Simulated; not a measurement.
BBr3 — ⁷⁹Br nuclear quadrupole resonance

Cell: a structure deposited in the COD, whose atoms a relaxation with r2SCAN at fixed cell left in place.

Space group P6_3/m (No. 176); a = 6.4304, c = 6.8466 Å, γ = 120.00°.

| site | Wyckoff | site symmetry | x | y | z |
| --- | --- | --- | --- | --- | --- |
| B | 2c | -6.. | 0.3333 | 0.6667 | 0.2500 |
| Br | 6h | m.. | 0.0472 | 0.3631 | 0.2500 |

One atom of each set is listed.

Computed with an electronic-structure code: DFT, r2SCAN, plane waves and PAW, scalar-relativistic, 500 eV cutoff, Γ-centred 6×6×5 k-points, Fermi–Dirac smearing 0.01 eV.

⁷⁹Br: I = 3/2, Q = 308.7 mb (year-2017 value). Static lattice, zero field.

Q: At which frequencies do the ⁷⁹Br NQR lines lie?

A: For I = 3/2 there is one line, ν = (|C_Q|/2)(1 + η²/3)^½.

| site | atoms | V_zz (10²¹ V/m²) | C_Q (MHz) | η | line frequencies (MHz) |
| --- | --- | --- | --- | --- | --- |
| Br | 6 | 46.5 | 347 | 0.50 | 180.9 |

Q: And for Br-81 (I = 3/2, Q = 257.9 mb) on Br?

A: C_Q scales with Q to 290 MHz, with lines at 151.2 MHz.

At Br V_zz points along its bond to B (within 1°).

The relaxation (2 steps) took 57 s of wall time (57 s of CPU time) and 1.1 GiB at its peak, on 1 thread of Arm Neoverse V2 (aarch64; 8 cores open to the job, memory cap 3.0 GiB, no GPU), a shared host with a load of 0.3 a core.
